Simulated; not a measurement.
Independent-particle absorption of ZnSe (F-43m, a = 5.732 Å, b = 5.732 Å, c = 5.732 Å, α = 90.00°, β = 90.00°, γ = 90.00°), no local fields or excitons, 0.1 eV broadening. Level of theory: DFT PBE, scalar-relativistic, plane waves, PAW.

Cutoff 420 eV; k points 8×8×8 on the computed 2-atom cell (Γ-centred); Gaussian smearing, width 0.02 eV; no spin polarisation. The spectrum is summed on a 12×12×12 mesh.

```
CELL_PARAMETERS angstrom
0.00000 2.86592 2.86592
2.86592 0.00000 2.86592
2.86592 2.86592 0.00000
ATOMIC_POSITIONS crystal
Zn 0.00000 0.00000 0.00000
Se 0.25000 0.25000 0.25000
```

photon energy (eV), ε2,zz and a bar:
```
      0.0       0.00
      0.4       0.00
      0.8       0.00
      1.2       0.43 #
      1.6       1.25 ##
      2.0       1.56 ###
      2.4       1.92 ###
      2.8       2.55 #####
      3.2       5.12 #########
      3.6       7.95 ##############
      4.0       6.71 ############
      4.4       6.11 ###########
      4.8       6.38 ###########
      5.2      16.71 ##############################
      5.6      12.96 #######################
      6.0       7.63 ##############
      6.4       5.80 ##########
      6.8       7.92 ##############
      7.2       8.11 ###############
      7.6       6.10 ###########
      8.0       4.69 ########
      8.4       3.92 #######
      8.8       2.88 #####
      9.2       2.14 ####
      9.6       2.12 ####
     10.0       2.26 ####
     10.4       1.84 ###
     10.8       1.30 ##
     11.2       1.34 ##
     11.6       1.29 ##
     12.0       1.10 ##
     12.4       0.90 ##
     12.8       0.87 ##
     13.2       0.83 #
     13.6       0.65 #
     14.0       0.55 #
```

The strongest peak lies near 5.4 eV. ε∞ (xx, yy, zz) = 7.8, 7.8, 7.8.

Cost: 1 run of about 0.71 core-minutes, on Arm Neoverse V1 (shared hosts).